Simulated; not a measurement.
A first try at a relaxation of the ions of HgPd, space group P4/mmm, using the DFT code, driven from Python.

`hgpd_relax.py`:
```python
from collections import Counter
import json

import dft as az
from ase import Atoms
from ase.neighborlist import neighbor_list
import matplotlib.pyplot as plt
import numpy as np
from pymatgen.core import Structure

atoms = Atoms(
    ["Hg", "Pd"],
    scaled_positions=[
        (0.0, 0.0, 0.0),
        (0.5, 0.5, 0.5),
    ],
    cell=[
        (3.026, 0.0, 0.0),
        (0.0, 3.026, 0.0),
        (0.0, 0.0, 3.702),
    ],
    pbc=True,
)
atoms.rattle(stdev=0.015, seed=47)
crystal = az.Crystal.from_ase(atoms)

model = (
    crystal.calculation()
    .kpoints(7, 7, 5)
    .pseudopotentials("paw")
    .occupations("fermi_dirac", width=0.1)
    .functional("r2SCAN")
    .basis(550)
    .relax(max_steps=30, fix_cell=["abc"])
)
out = model.run(threads=1, events_out="hgpd.ndjson")
with open("hgpd.ndjson") as stream:
    events = [json.loads(line) for line in stream]
steps = [e["data"] for e in events if e["event"] == "relax_step"]
report = out.report
for s in steps:
    flag = "" if s["accepted"] else "  (rejected)"
    print("step %2d  E = %.5f eV  largest force component = %.4f eV/A%s" % (s["step"], s["lagrangian_ev"], s["allowed_force_max_ev_ang"], flag))

first, last = steps[0], steps[-1]
symbols = [site.symbol for site in out.lattice.sites]
print(f"energy gained {first['lagrangian_ev'] - last['lagrangian_ev']:.4f} eV in {len(steps) - 1} steps")

print("relaxed fractional positions")
for site in out.lattice.sites:
    print(f"  {site.symbol:2s}", " ".join(f"{v % 1:8.5f}" for v in np.round(site.position_frac, 5)))

final = Atoms(symbols, positions=last["positions_ang"], cell=out.lattice.cell_ang, pbc=True)
i, j, d = neighbor_list("ijd", final, 4.5)
print("neighbours within 1.15 times the shortest distance of each atom (A)")
for atom in range(len(final)):
    near = [m for m in np.argsort(d) if i[m] == atom]
    shell = [m for m in near if d[m] < 1.15 * d[near[0]]]
    print(f"{symbols[atom]}{atom} ({len(shell)}):", ", ".join(f"{symbols[j[m]]} {d[m]:.3f}" for m in shell))

moved = np.linalg.norm(np.array(last["positions_ang"]) - np.array(first["positions_ang"]), axis=1)
print("displacement by atom (A):", " ".join(f"{s}:{d:.3f}" for s, d in zip(symbols, moved)))

fig, (top, bottom) = plt.subplots(2, 1, sharex=True, figsize=(4.5, 4))
top.plot([s["lagrangian_ev"] - last["lagrangian_ev"] for s in steps], "o-")
top.set_ylabel("E - E(final) (eV)")
bottom.semilogy([max(s["allowed_force_max_ev_ang"], 1e-6) for s in steps], "s-")
bottom.set(xlabel="step", ylabel="largest force (eV/A)")
fig.tight_layout()
fig.savefig("relax.png", dpi=100)

print("%-22s %14.5f eV" % ("F = E - TS", report["free_energy_ev"]))
print("%-22s %14.5f eV" % ("E", report["internal_energy_ev"]))
print("%-22s %14.5f eV" % ("Harris-Foulkes", report["harris_foulkes_ev"]))
print("%-22s %14.5f eV" % ("Fermi level", report["fermi_energy_ev"]))

terms = report["components"]
print({name: round(terms[name], 3) for name in ("e_kinetic", "e_hartree", "e_xc", "e_local", "e_nonlocal")})

final = Structure(out.lattice.cell_ang, [s.symbol for s in out.lattice.sites], [s.position_frac for s in out.lattice.sites])
shortest = {}
for site, neighbours in zip(final, final.get_all_neighbors(5.0)):
    for other in neighbours:
        pair = "-".join(sorted((site.specie.symbol, other.specie.symbol)))
        shortest[pair] = min(shortest.get(pair, 9e9), other.nn_distance)
for pair, distance in sorted(shortest.items(), key=lambda item: item[1]):
    print(f"shortest {pair:6s} {distance:.4f} A")
```

```console
$ python hgpd_relax.py
Traceback (most recent call last):
  File "hgpd_relax.py", line 34, in <module>
    .relax(max_steps=30, fix_cell=["abc"])
     ~~~~~^^^^^^^^^^^^^^^^^^^^^^^^^^^^^^^^
  ...
dft.errors.InputError: .relax(fix_cell[0]='abc'): not one of a, b, c, alpha, beta, gamma, b/a, c/a, c/b, volume, angles, shape  [relax.cell.fix[]]
```
(Library frames cut from the traceback.)

Find the fault and give the corrected script.

The fault: unknown cell word. Mended:

```diff
--- before
+++ after
@@ -33,3 +33,3 @@
     .basis(550)
-    .relax(max_steps=30, fix_cell=["abc"])
+    .relax(max_steps=30)
 )
```

After the fix:

```console
$ python hgpd_relax.py
step  1  E = -20814.02912 eV  largest force component = 0.1481 eV/A
step  2  E = -20814.03271 eV  largest force component = 0.0653 eV/A
step  3  E = -20814.03340 eV  largest force component = 0.0004 eV/A
step  4  E = -20814.03340 eV  largest force component = 0.0006 eV/A
energy gained 0.0043 eV in 3 steps
relaxed fractional positions
  Hg  0.99949  0.00061  0.00553
  Pd  0.49948  0.50063  0.50550
neighbours within 1.15 times the shortest distance of each atom (A)
Hg0 (12): Pd 2.829, Pd 2.829, Pd 2.829, Pd 2.829, Pd 2.829, Pd 2.829, Pd 2.829, Pd 2.829, Hg 3.026, Hg 3.026, Hg 3.026, Hg 3.026
Pd1 (12): Hg 2.829, Hg 2.829, Hg 2.829, Hg 2.829, Hg 2.829, Hg 2.829, Hg 2.829, Hg 2.829, Pd 3.026, Pd 3.026, Pd 3.026, Pd 3.026
displacement by atom (A): Hg:0.022 Pd:0.022
F = E - TS               -20814.03340 eV
E                        -20814.02543 eV
Harris-Foulkes           -20814.03340 eV
Fermi level                  19.65697 eV
{'e_kinetic': 1122.264, 'e_hartree': 1661.433, 'e_xc': -369.732, 'e_local': -3922.53, 'e_nonlocal': 292.01}
shortest Hg-Pd  2.8291 A
shortest Pd-Pd  3.0260 A
shortest Hg-Hg  3.0260 A
```

Notes:
- Total energies depend on the potentials; only differences at equal settings carry meaning. A total without «per atom» is that of the cell as typed.
- Spin is left out of this run.
- The energy terms are those on the plane-wave grid, with the one-centre PAW part apart; the terms shown are only some of the summands, so they needn't add up to F.
- For a metal this k-point mesh is coarse: on a finer one energies can move by several to tens of meV an atom and pressures by half a GPa or more, differences at one mesh by less.
- The zero of the levels is a convention of the potentials, so an absolute Fermi energy is no work function.
- Energies along a relaxation are free energies. A last row that repeats the one before re-solves the same geometry more tightly.
- Spin-orbit coupling, which matters for elements this heavy, is left out.
- The structure is a deposited one; some such entries were measured under pressure or heat, so a shift against it needn't be the functional's error alone.
- It ran for 71 s on 1 thread of Arm Neoverse V2, on a shared host, peak memory 0.65 GiB.

(Lines on the test bed's own set-up are left out of the output.)
